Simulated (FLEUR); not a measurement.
# ZrC (Fm-3m) in FLEUR: a series of runs, part 2 of 4

FLEUR MaX-R8.1 (later development tree). Earlier steps stand in the parts before.

### Step 3. Band structure, revPBE, collinear spin, ferromagnetic start (atoms moved at random, drawn with an rms of 0.1 Å)

inp.xml reads:

```xml
<?xml version="1.0" encoding="UTF-8" standalone="no"?>
<fleurInput fleurInputVersion="0.39">
   <comment>
      ZrC                                                                                                 
   </comment>
   <calculationSetup>
      <cutoffs Kmax="4.38" Gmax="13.6" GmaxXC="13.6" numbands="0"/>
      <scfLoop itmax="60" minDistance="0.00001" maxIterBroyd="15" imix="Anderson" alpha="0.05" precondParam="0.0" spinf="2.0" sdNocoIR="T"/>
      <coreElectrons ctail="T" frcor="F" kcrel="0" coretail_lmax="0"/>
      <xcFunctional name="rpbe" relativisticCorrections="F"/>
      <magnetism jspins="2"/>
      <soc l_soc="F" theta="0.0" phi="0.0" spav="F"/>
      <expertModes spex="0" secvar="F"/>
      <geometryOptimization l_f="F" forcealpha="1.0" forcemix="BFGS" epsdisp="0.00001" epsforce="0.00001"/>
      <ldaU l_linMix="F" mixParam="0.05" spinf="1.0"/>
   </calculationSetup>
   <cell>
      <bzIntegration valenceElectrons="16.0" mode="hist" fermiSmearingEnergy="0.00073499">
         <kPointListSelection listName="default-1"/>
         <!-- k-points included here -->
         <xi:include xmlns:xi="http://www.w3.org/2001/XInclude" href="kpts.xml"> </xi:include>
      </bzIntegration>
      <!-- symmetry operations included here -->
      <xi:include xmlns:xi="http://www.w3.org/2001/XInclude" href="sym.xml"> </xi:include>
      <bulkLattice scale="1.0">
[... 31 lines left out ...]
            <stateOccupation state="(2p3/2)" spinUp="0.666667" spinDown="0.666667"/>
         </electronConfig>
         <energyParameters s="2" p="2" d="3" f="4"/>
         <lo type="SCLO" l="0" n="2" eDeriv="2"/>
         <lo type="SCLO" l="1" n="2" eDeriv="2"/>
         <lo type="SCLO" l="2" n="3" eDeriv="2"/>
      </species>
   </atomSpecies>
   <atomGroups>
      <atomGroup species="Zirconium .501">
         <relPos label="                   1">-.4980420000 .4953730000 .4895850000</relPos>
         <force calculate="T" relaxXYZ="TTT"/>
      </atomGroup>
      <atomGroup species="Carbon (C)">
         <relPos label="                   2">.0072380000 -.0109210000 -.0234720000</relPos>
         <force calculate="T" relaxXYZ="TTT"/>
      </atomGroup>
   </atomGroups>
   <output dos="F" band="F" slice="F">
      <checks vchk="F" cdinf="F"/>
      <bandDOS minEnergy="-.5*Htr" maxEnergy="0.5*Htr" sigma="0.015" storeEVData="T"/>
      <vacuumDOS vacdos="F" integ="F" star="F" nstars="0" locx1="0.0" locy1="0.0" locx2="0.0" locy2="0.0" nstm="0" tworkf="0.0"/>
      <unfoldingBand unfoldBand="F" supercellX="1" supercellY="1" supercellZ="1"/>
      <plotting iplot="0" polar="F">
         <plot TwoD="T" vec1="  1.0  0.0  0.0" vec2="  0.0  1.0  0.0" vec3="  0.0  0.0  1.0" zero="  0.0  0.0  0.0" file="plot"/>
      </plotting>
      <chargeDensitySlicing numkpt="0" minEigenval="0.0" maxEigenval="0.0" nnne="0" pallst="F"/>
      <specialOutput eonly="F"/>
      <moessbauerParams electricFieldGradient="T" isomerShift="T" coreHyperfine="T" valenceHyperfine="T"/>
      <magneticCircularDichroism mcd="F" energyLo="-10.0" energyUp="0.0"/>
   </output>
  <!-- We include the file relax.xml here to enable relaxations (see documentation) -->
  <xi:include xmlns:xi="http://www.w3.org/2001/XInclude" href="relax.xml"> <xi:fallback/> </xi:include>
</fleurInput>
```

crystal.txt reads:

```
ZrC
&input cartesian=F /
0.0000000000  2.3650000000  2.3650000000
2.3650000000  0.0000000000  2.3650000000
2.3650000000  2.3650000000  0.0000000000
1.8897261246
1.0 1.0 1.0

2
40 0.5019580000  0.4953730000  0.4895850000 : 0.501
6 0.0072380000  -0.0109210000  -0.0234720000

&kpt div1=6 div2=6 div3=6 gamma=T /
```

inp.xml (bands) reads:

```
<?xml version="1.0" encoding="UTF-8" standalone="no"?>
<fleurInput fleurInputVersion="0.39">
   <comment>
      ZrC                                                                                                 
   </comment>
   <calculationSetup>
      <cutoffs Kmax="4.38" Gmax="13.6" GmaxXC="13.6" numbands="0"/>
      <scfLoop itmax="60" minDistance="0.00001" maxIterBroyd="15" imix="Anderson" alpha="0.05" precondParam="0.0" spinf="2.0" sdNocoIR="T"/>
      <coreElectrons ctail="T" frcor="F" kcrel="0" coretail_lmax="0"/>
      <xcFunctional name="rpbe" relativisticCorrections="F"/>
      <magnetism jspins="2"/>
      <soc l_soc="F" theta="0.0" phi="0.0" spav="F"/>
      <expertModes spex="0" secvar="F"/>
      <geometryOptimization l_f="F" forcealpha="1.0" forcemix="BFGS" epsdisp="0.00001" epsforce="0.00001"/>
      <ldaU l_linMix="F" mixParam="0.05" spinf="1.0"/>
   </calculationSetup>
   <cell>
      <bzIntegration valenceElectrons="16.0" mode="hist" fermiSmearingEnergy="0.00073499">
         <kPointListSelection listName="path-1"/>
         <!-- k-points included here -->
         <xi:include xmlns:xi="http://www.w3.org/2001/XInclude" href="kpts.xml"> </xi:include>
      </bzIntegration>
      <!-- symmetry operations included here -->
      <xi:include xmlns:xi="http://www.w3.org/2001/XInclude" href="sym.xml"> </xi:include>
      <bulkLattice scale="1.0">
         <bravaisMatrix>
[... 31 lines left out ...]
         </electronConfig>
         <energyParameters s="2" p="2" d="3" f="4"/>
         <lo type="SCLO" l="0" n="2" eDeriv="2"/>
         <lo type="SCLO" l="1" n="2" eDeriv="2"/>
         <lo type="SCLO" l="2" n="3" eDeriv="2"/>
      </species>
   </atomSpecies>
   <atomGroups>
      <atomGroup species="Zirconium .501">
         <relPos label="                   1">-.4980420000 .4953730000 .4895850000</relPos>
         <force calculate="T" relaxXYZ="TTT"/>
      </atomGroup>
      <atomGroup species="Carbon (C)">
         <relPos label="                   2">.0072380000 -.0109210000 -.0234720000</relPos>
         <force calculate="T" relaxXYZ="TTT"/>
      </atomGroup>
   </atomGroups>
   <output dos="F" band="T" slice="F">
      <checks vchk="F" cdinf="F"/>
      <bandDOS minEnergy="-.5*Htr" maxEnergy="0.5*Htr" sigma="0.015" storeEVData="T"/>
      <vacuumDOS vacdos="F" integ="F" star="F" nstars="0" locx1="0.0" locy1="0.0" locx2="0.0" locy2="0.0" nstm="0" tworkf="0.0"/>
      <unfoldingBand unfoldBand="F" supercellX="1" supercellY="1" supercellZ="1"/>
      <plotting iplot="0" polar="F">
         <plot TwoD="T" vec1="  1.0  0.0  0.0" vec2="  0.0  1.0  0.0" vec3="  0.0  0.0  1.0" zero="  0.0  0.0  0.0" file="plot"/>
      </plotting>
      <chargeDensitySlicing numkpt="0" minEigenval="0.0" maxEigenval="0.0" nnne="0" pallst="F"/>
      <specialOutput eonly="F"/>
      <moessbauerParams electricFieldGradient="T" isomerShift="T" coreHyperfine="T" valenceHyperfine="T"/>
      <magneticCircularDichroism mcd="F" energyLo="-10.0" energyUp="0.0"/>
   </output>
  <!-- We include the file relax.xml here to enable relaxations (see documentation) -->
  <xi:include xmlns:xi="http://www.w3.org/2001/XInclude" href="relax.xml"> <xi:fallback/> </xi:include>
</fleurInput>
```

Potentials or basis: all-electron, FLAPW.

Run with:

```
$ inpgen -f crystal.txt -profile fastHighL
$ # inp.xml edited to the form shown
$ fleur_MPI
$ fleur_MPI   # second run, on inp.xml (bands)
```

Run time: 3.6 min. Hardware: 1 thread of Arm Neoverse V2, shared host; peak memory 0.29 GiB.

It converged, with:

| Quantity | Value |
| --- | --- |
| Free energy | -98983.9873 eV |
| Band gap along the path | none (metal or under the smearing width) |
| Net moment | 0.00 μB per cell |
| Valence electrons inside the program's atomic spheres | Zr 9.68; C 2.64 (radii Zr 2.46, C 1.6 bohr) |

Levels at the corners of the path, in eV from the Fermi level:
Spin up:
| point | band 4 | band 5 | band 6 | band 7 | band 8 | band 9 | band 10 | band 11 | band 12 | band 13 |
| --- | --- | --- | --- | --- | --- | --- | --- | --- | --- | --- |
| Γ | -25.86 | -11.20 | 0.79 | 0.80 | 0.95 | 1.17 | 1.38 | 1.39 | 2.83 | 2.90 |
| X | -26.12 | -10.03 | -2.02 | -1.66 | 0.11 | 0.16 | 4.42 | 5.60 | 5.60 | 7.79 |
| W | -26.14 | -9.38 | -2.53 | -2.27 | -2.26 | 3.32 | 3.33 | 5.61 | 6.93 | 6.95 |
| K | -26.05 | -9.44 | -2.94 | -2.22 | -1.48 | 1.58 | 4.85 | 5.36 | 7.26 | 7.36 |
| Γ | -25.86 | -11.20 | 0.79 | 0.80 | 0.95 | 1.17 | 1.38 | 1.39 | 2.83 | 2.90 |
| L | -25.93 | -8.24 | -5.14 | -2.80 | -2.80 | 4.47 | 4.48 | 5.30 | 6.51 | 9.96 |
| U | -26.05 | -9.44 | -2.94 | -2.22 | -1.47 | 1.57 | 4.85 | 5.36 | 7.26 | 7.36 |
| W | -26.14 | -9.38 | -2.53 | -2.27 | -2.26 | 3.32 | 3.33 | 5.61 | 6.93 | 6.95 |
| L | -25.93 | -8.24 | -5.14 | -2.80 | -2.80 | 4.47 | 4.48 | 5.30 | 6.51 | 9.96 |
| K | -26.05 | -9.44 | -2.94 | -2.22 | -1.48 | 1.58 | 4.85 | 5.36 | 7.26 | 7.36 |
| U | -26.05 | -9.44 | -2.94 | -2.22 | -1.47 | 1.57 | 4.85 | 5.36 | 7.26 | 7.36 |
| X | -26.12 | -10.03 | -2.02 | -1.66 | 0.11 | 0.16 | 4.42 | 5.60 | 5.60 | 7.79 |
Spin down:
| point | band 5 | band 6 | band 7 | band 8 | band 9 | band 10 | band 11 | band 12 |
| --- | --- | --- | --- | --- | --- | --- | --- | --- |
| Γ | -11.20 | 0.79 | 0.80 | 0.95 | 1.17 | 1.38 | 1.39 | 2.83 |
| X | -10.03 | -2.02 | -1.66 | 0.11 | 0.16 | 4.42 | 5.60 | 5.60 |
| W | -9.38 | -2.53 | -2.27 | -2.26 | 3.32 | 3.33 | 5.61 | 6.93 |
| K | -9.44 | -2.94 | -2.22 | -1.48 | 1.58 | 4.85 | 5.36 | 7.26 |
| Γ | -11.20 | 0.79 | 0.80 | 0.95 | 1.17 | 1.38 | 1.39 | 2.83 |
| L | -8.24 | -5.14 | -2.80 | -2.80 | 4.47 | 4.48 | 5.30 | 6.51 |
| U | -9.44 | -2.94 | -2.22 | -1.47 | 1.57 | 4.85 | 5.36 | 7.26 |
| W | -9.38 | -2.53 | -2.27 | -2.26 | 3.32 | 3.33 | 5.61 | 6.93 |
| L | -8.24 | -5.14 | -2.80 | -2.80 | 4.47 | 4.48 | 5.30 | 6.51 |
| K | -9.44 | -2.94 | -2.22 | -1.48 | 1.58 | 4.85 | 5.36 | 7.26 |
| U | -9.44 | -2.94 | -2.22 | -1.47 | 1.57 | 4.85 | 5.36 | 7.26 |
| X | -10.03 | -2.02 | -1.66 | 0.11 | 0.16 | 4.42 | 5.60 | 5.60 |

Core levels (eV from the Fermi level):
| atom | levels |
| --- | --- |
| 1 Zr | 1s1/2 -17811.6, 2s1/2 -2461.9, 2p1/2 -2252.8, 2p3/2 -2166.9, 3s1/2 -398.1, 3p1/2 -320.3, 3p3/2 -306.6, 3d3/2 -169.5, 3d5/2 -167.0 |
| 2 C | 1s1/2 -264.9 |

Caveat: the k mesh is coarse (spacing up to 0.38 Å⁻¹), so the values aren't converged.

### Step 4. Single point, LDA+U, collinear spin, ferromagnetic start

Changes to inp.xml since step 3:

```diff
@@ -6,7 +6,7 @@
    <calculationSetup>
-      <cutoffs Kmax="4.38" Gmax="13.6" GmaxXC="13.6" numbands="0"/>
-      <scfLoop itmax="60" minDistance="0.00001" maxIterBroyd="15" imix="Anderson" alpha="0.05" precondParam="0.0" spinf="2.0" sdNocoIR="T"/>
+      <cutoffs Kmax="4.29" Gmax="13.3" GmaxXC="13.3" numbands="0"/>
+      <scfLoop itmax="50" minDistance="0.001" maxIterBroyd="50" imix="Anderson" alpha="0.3" precondParam="0.0" spinf="2.0" sdNocoIR="T"/>
       <coreElectrons ctail="T" frcor="F" kcrel="0" coretail_lmax="0"/>
-      <xcFunctional name="rpbe" relativisticCorrections="F"/>
-      <magnetism jspins="2"/>
+      <xcFunctional name="vwn" relativisticCorrections="F"/>
+      <magnetism jspins="2" fixed_moment="0.38"/>
       <soc l_soc="F" theta="0.0" phi="0.0" spav="F"/>
@@ -17,3 +17,3 @@
    <cell>
-      <bzIntegration valenceElectrons="16.0" mode="hist" fermiSmearingEnergy="0.00073499">
+      <bzIntegration valenceElectrons="16.0" mode="hist" fermiSmearingEnergy="0.00183747">
          <kPointListSelection listName="default-1"/>
@@ -34,3 +34,3 @@
       <species name="Zirconium .501" element="Zr" atomicNumber="40">
-         <mtSphere radius="2.46" gridPoints="813" logIncrement="0.016"/>
+         <mtSphere radius="2.51" gridPoints="829" logIncrement="0.015"/>
          <atomicCutoffs lmax="10" lnonsphr="8"/>
@@ -43,2 +43,3 @@
          <energyParameters s="5" p="5" d="4" f="4"/>
+         <ldaU l="2" U="3.5" J="0.0" l_amf="F"/>
          <lo type="SCLO" l="0" n="4" eDeriv="0"/>
@@ -46,3 +47,2 @@
          <lo type="SCLO" l="1" n="4" eDeriv="1"/>
-         <lo type="SCLO" l="2" n="4" eDeriv="2"/>
          <lo type="SCLO" l="3" n="4" eDeriv="2"/>
@@ -50,3 +50,3 @@
       <species name="Carbon (C)" element="C" atomicNumber="6">
-         <mtSphere radius="1.6" gridPoints="529" logIncrement="0.02"/>
+         <mtSphere radius="1.63" gridPoints="539" logIncrement="0.019"/>
          <atomicCutoffs lmax="8" lnonsphr="6"/>
@@ -66,3 +66,3 @@
       <atomGroup species="Zirconium .501">
-         <relPos label="                   1">-.4980420000 .4953730000 .4895850000</relPos>
+         <relPos label="                   1">1.000/2.000 1.000/2.000 1.000/2.000</relPos>
          <force calculate="T" relaxXYZ="TTT"/>
@@ -70,3 +70,3 @@
       <atomGroup species="Carbon (C)">
-         <relPos label="                   2">.0072380000 -.0109210000 -.0234720000</relPos>
+         <relPos label="                   2">.0000000000 .0000000000 .0000000000</relPos>
          <force calculate="T" relaxXYZ="TTT"/>
```

crystal.txt, as its differences from that of step 3:

```diff
@@ -9,4 +9,4 @@
 2
-40 0.5019580000  0.4953730000  0.4895850000 : 0.501
-6 0.0072380000  -0.0109210000  -0.0234720000
+40 0.5000000000  0.5000000000  0.5000000000 : 0.501
+6 0.0000000000  0.0000000000  0.0000000000
```

Run with:

```
$ inpgen -f crystal.txt -profile fastHighL
$ # inp.xml edited to the form shown
$ fleur_MPI
```

It took 9.6 s on 1 thread of Arm Neoverse V2, shared host; peak memory 0.1 GiB.

The run converged, but some of its settings lie outside the range that counts as converged (typed here: k mesh = 6 × 6 × 6; minDistance = 0.001; alpha = 0.3), so its numbers aren't taken as properties of the crystal.

What came out:

* Free energy: -98862.2783 eV
* Net moment: 0.38 μB per cell
* Site moments: Zr +0.10; C +0.15 μB
* Valence electrons inside the program's atomic spheres: Zr 9.76; C 2.75 (radii Zr 2.51, C 1.63 bohr)

Caveat: the k mesh is coarse (spacing up to 0.38 Å⁻¹), so the values aren't converged; the total moment is fixed, so each spin has its own Fermi level; the U is typed as a test and isn't derived for this compound.

(Part 2 of 4 ends here.)
